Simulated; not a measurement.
# Telling polymorphs of BaReH9 apart by ¹⁸⁷Re

The numbers come from a DFT calculation (PBE, plane waves and PAW, scalar-relativistic, 420 eV cutoff). Q(¹⁸⁷Re) = 2070 mb, I = 5/2. The cells come from the Materials Project (computed, not necessarily observed phases), with the atoms as given. Forces reach 0.2 eV/Å in them. Spin–orbit coupling is left out, which moves gradients at and beside heavy atoms (Ba, Re) by some per cent and at some sites by far more.

Problem. A calculated ¹⁸⁷Re parameter set reads: |C_Q| = 190 MHz, η = 0.00. Which structure does it belong to?
A.
BaReH9
Space group Cmcm (No. 63); a = 5.2075, b = 9.4072, c = 9.3657 Å.

```csv
site,Wyckoff,site symmetry,x,y,z
Ba,4a,2/m..,0.0000,0.0000,0.0000
Re,4c,m2m,0.5000,0.1841,0.2500
H5,8f,m..,0.5000,0.1106,0.0853
H9,16h,1,0.7432,0.2500,0.3516
H17,8g,..m,0.7136,0.0451,0.2500
H21,4c,m2m,0.5000,0.3624,0.2500
```
B.
BaReH9
```cif
data_BaReH9
_symmetry_space_group_name_H-M 'P6_3/mmc'
_symmetry_Int_Tables_number 194
_cell_length_a 5.2252
_cell_length_b 5.2252
_cell_length_c 9.6905
_cell_angle_alpha 90.000
_cell_angle_beta 90.000
_cell_angle_gamma 120.000
loop_
_atom_site_label
_atom_site_type_symbol
_atom_site_symmetry_multiplicity
_atom_site_Wyckoff_symbol
_atom_site_fract_x
_atom_site_fract_y
_atom_site_fract_z
Ba Ba 2 a 0.0000 0.0000 0.5000
Re Re 2 c 0.6667 0.3333 0.7500
H5 H 12 k 0.5332 0.0664 0.8736
H9 H 6 h 0.2994 0.1497 0.7500
```

Solution. B. BaReH9 in P6_3/mmc gives |C_Q| = 190 MHz, η = 0.00; there Re has 9 H at 1.66–1.70 Å. BaReH9 in Cmcm gives |C_Q| = 141 MHz, η = 0.92; there Re has 9 H at 1.68–1.72 Å.

Of two timed runs behind this (inputs of 22 atoms), the shorter took 21 s of wall time and the longer 50 s, on one thread of Arm Neoverse N1 or Intel Xeon Platinum 8259CL (Skylake/Cascade Lake). Launch command: `dft run input.yaml --threads 1 --pin off --max-ram 2560MiB --backend cpu --events-out ev --progress --plain --runs-dir out`. The hosts were shared, so the times are rough. The program was a development build.
